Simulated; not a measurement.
Input of a run:

input.yaml

```yaml
crystal:
  lattice:
    - [1.5739121241, 0.9086985885, 5.1181518042]
    - [-1.5739121241, 0.9086985885, 5.1181518042]
    - [0.0, -1.8173971771, 5.1181518042]
  atoms:
    - { symbol: Zr, position: [0.5, 0.5, 0.5] }
    - { symbol: Ti, position: [0.0, 0.0, 0.0] }
    - { symbol: "N", position: [0.256326, 0.256326, 0.256326] }
    - { symbol: "N", position: [0.743674, 0.743674, 0.743674] }
hamiltonian:
  xc: r2scan
  pseudopotentials: { kind: paw }
kpoints:
  mp_grid: { grid: [10, 10, 10] }
  band_path:
    path:
      - [[0.0, 0.0, 0.0], [0.5, 0.0, 0.0], [0.5, 0.1876813148, -0.1876813148]]
      - [[0.8123186852, 0.5, 0.1876813148], [0.5, 0.5, 0.5], [0.0, 0.0, 0.0], [0.3438406574, 0.0, -0.3438406574]]
      - [[0.6561593426, 0.3438406574, 0.0], [0.5, 0.5, 0.0], [0.6561593426, 0.6561593426, 0.1876813148], [0.5, 0.5, 0.5]]
      - [[0.5, 0.0, 0.0], [0.8123186852, 0.3438406574, 0.3438406574]]
    npoints: 14
scf:
  occupations: { method: fermi_dirac, width: 0.05 }
  n_extra_bands: 10
output:
  forces: true
  stress: true
  eigenvalues: true
  fatbands: false
```

Potentials or basis: built-in PAW.

Command:

```bash
$ dft run input.yaml --threads 2 --pin off --max-ram 5632MiB --backend cpu --events-out ev --progress --plain --runs-dir out
```

Q: What does it give for the largest force?

A: 0.223 eV/Å.

Q: Estimate the pressure.

A: -5.0 GPa.

Q: What does it give for the band gap on the k mesh?

A: None (metal or under the smearing width).

Levels at the corners of the path, in eV from the Fermi level:
| point | band 15 | band 16 | band 17 | band 18 | band 19 | band 20 |
| --- | --- | --- | --- | --- | --- | --- |
| Γ | -2.62 | -2.54 | -0.49 | -0.49 | -0.47 | 1.02 |
| L | -4.83 | -4.68 | -0.45 | -0.35 | 1.62 | 1.83 |
| B1 | -4.96 | -4.84 | 0.06 | 0.57 | 1.42 | 2.69 |
| B | -4.96 | -4.84 | 0.06 | 0.57 | 1.42 | 2.69 |
| Z | -4.56 | -4.56 | 0.35 | 0.35 | 0.53 | 0.84 |
| Γ | -2.62 | -2.54 | -0.49 | -0.49 | -0.47 | 1.02 |
| X | -5.14 | -4.81 | 0.10 | 1.01 | 1.14 | 2.63 |
| Q | -5.14 | -4.81 | 0.10 | 1.01 | 1.14 | 2.63 |
| F | -3.54 | -3.42 | -3.22 | 1.53 | 1.74 | 2.37 |
| P1 | -3.94 | -3.67 | -2.63 | 1.53 | 1.63 | 2.09 |
| Z | -4.56 | -4.56 | 0.35 | 0.35 | 0.53 | 0.84 |
| L | -4.83 | -4.68 | -0.45 | -0.35 | 1.62 | 1.83 |
| P | -3.94 | -3.67 | -2.63 | 1.53 | 1.63 | 2.09 |

Caveat: the PAW data sets come from PBE, with cores solved anew for the run's functional, which leaves a small shift of forces and pressure.

The r2SCAN band structure behind this (4 atoms in its input) took 5.5 s on 2 threads of Intel Xeon 6975P-C (Granite Rapids), with a peak memory of 0.57 GiB. The host was shared, so the time is rough. The program was a development build.
